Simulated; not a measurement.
Ta2O5:

```
CELL_PARAMETERS angstrom
4.41862 -3.32676 0.00000
4.41862 3.32676 0.00000
-4.17589 0.00000 4.45973
ATOMIC_POSITIONS crystal
Ta 0.79473 0.76807 0.88091
Ta 0.23193 0.20527 0.11909
O 0.01684 0.50278 0.03111
O 0.10721 0.08208 0.27369
O 0.91792 0.89279 0.72631
O 0.49722 0.98316 0.96889
O 0.54314 0.45686 0.50000
```

The cell comes from a database or a generator and needn't be the stable form of this composition.

| Quantity | Value |
| --- | --- |
| Program | unnamed code |
| Task | relaxation of cell and atoms |
| Functional | r2SCAN |
| Potentials or basis | built-in PAW |
| Cutoff | 500 eV (not typed: the program's choice for these potentials) |
| k mesh | 6 × 6 × 6 |
| Occupations | fermi-dirac, width 0.05 eV |
| Spin | no spin polarisation |

At the start: volume 18.73 Å³/atom.

Where does the relaxation end?

It ends after 10 steps and the volume is 17.49 Å³/atom (-6.6 %); space group C2/m (No. 12, to 0.05 Å).

The path:
| step | energy change (eV) | largest force (eV/Å) | volume (Å³) |
| --- | --- | --- | --- |
| 1 | 0.0000 | 0.6650 | 131.11 |
| 2 | -0.0623 | 0.1173 | 126.63 |
| 3 | -0.0679 | 0.1610 | 126.64 |
| 4 | -0.0833 | 0.1117 | 125.13 |
| 5 | -0.0947 | 0.2140 | 122.00 |
| 6 | -0.0973 | 0.0862 | 122.42 |
| 7 | -0.0989 | 0.0279 | 122.47 |
| 8 | -0.0989 | 0.0258 | 122.40 |
| 9 | -0.0989 | 0.0004 | 122.44 |
| 10 | -0.0949 | 0.0003 | 122.44 |

Final structure:
```cif
data_structure
_symmetry_space_group_name_H-M 'P 1'
_symmetry_Int_Tables_number 1
_cell_length_a 5.4091
_cell_length_b 5.4091
_cell_length_c 5.5913
_cell_angle_alpha 120.053
_cell_angle_beta 120.053
_cell_angle_gamma 77.459
_cell_volume 122.44
loop_
_atom_site_label
_atom_site_type_symbol
_atom_site_fract_x
_atom_site_fract_y
_atom_site_fract_z
_atom_site_occupancy
Ta1 Ta 0.79541 0.76427 0.87907 1
Ta2 Ta 0.23573 0.20459 0.12093 1
O1 O 0.01559 0.48443 0.99999 1
O2 O 0.10457 0.07345 0.28607 1
O3 O 0.92655 0.89543 0.71393 1
O4 O 0.51557 0.98441 0.00001 1
O5 O 0.51558 0.48442 0.50000 1
```

Caveat: the plane-wave basis is chosen anew once the cell has moved, so the energies of steps on either side of that aren't comparable; the PAW data sets come from PBE, with cores solved anew for the run's functional, which leaves a small shift of forces and pressure.

The r2SCAN cell relaxation behind this (7 atoms in its input) needed 3 min (wall time) on 4 threads of Arm Neoverse V1, with a peak memory of 0.91 GiB. The command was `dft run input.yaml --threads 4 --pin off --max-ram 11264MiB --backend cpu --events-out ev --progress --plain --runs-dir out`. The host was shared with other jobs. The program was a development build.
